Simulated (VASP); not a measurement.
A run of VASP 6.6.1 is set up as follows.

File INCAR:

```
  PREC = Accurate
  ENCUT = 520
  EDIFF = 1E-8
  ISMEAR = -1
  SIGMA = 0.03
  LREAL = False
  LASPH = True
  NELM = 100
  ALGO = Fast
  ISIF = 2
  LWAVE = False
  LCHARG = False
  GGA = PE
  LEFG = True
  NBANDS = 26
```

File KPOINTS:

```
regular mesh
0
Gamma
  11 11 6
```

The input POSCAR:

```
CuI
1.0
    4.3100002207      0.0000000000      0.0000000000
   -2.1550001104      3.7325696814      0.0000000000
    0.0000000000      0.0000000000      7.0900000000
Cu I
2 2
Direct
    0.3333333333      0.6666666667      0.0000000000
    0.6666666667      0.3333333333      0.5000000000
    0.3333333333      0.6666666667      0.3850000000
    0.6666666667      0.3333333333      0.8850000000
```

Potentials or basis: VASP PAW PBE potentials, release 64 (Cu, I).

Launch:

```sh
$ cat potpaw_PBE.64/Cu/POTCAR potpaw_PBE.64/I/POTCAR > POTCAR
$ mpirun -np 1 vasp_std > vasp.out
```

**Question.** Predict the band gap on the k mesh.

**Answer.** 1.12 eV, direct.

**Question.** Predict the largest force.

**Answer.** 0.147 eV/Å.

**Question.** Estimate the pressure.

**Answer.** -0.4 GPa.

Stress tensor (GPa, compression positive):
```
-0.08  0.00  0.00
 0.00 -0.08  0.00
 0.00  0.00 -0.95
```

Caveat: spin-orbit coupling is left out, which moves the levels of the heavy elements; an odd mesh through Γ misses points on the zone boundary, where band edges often lie. Expect the measured gap to be larger: semilocal functionals such as PBE lack the derivative discontinuity.

Run time: the VASP run behind this (4 atoms in its input) took 3.9 min on one MPI rank of Intel Xeon Platinum 8488C (Sapphire Rapids). The host was shared with other jobs.
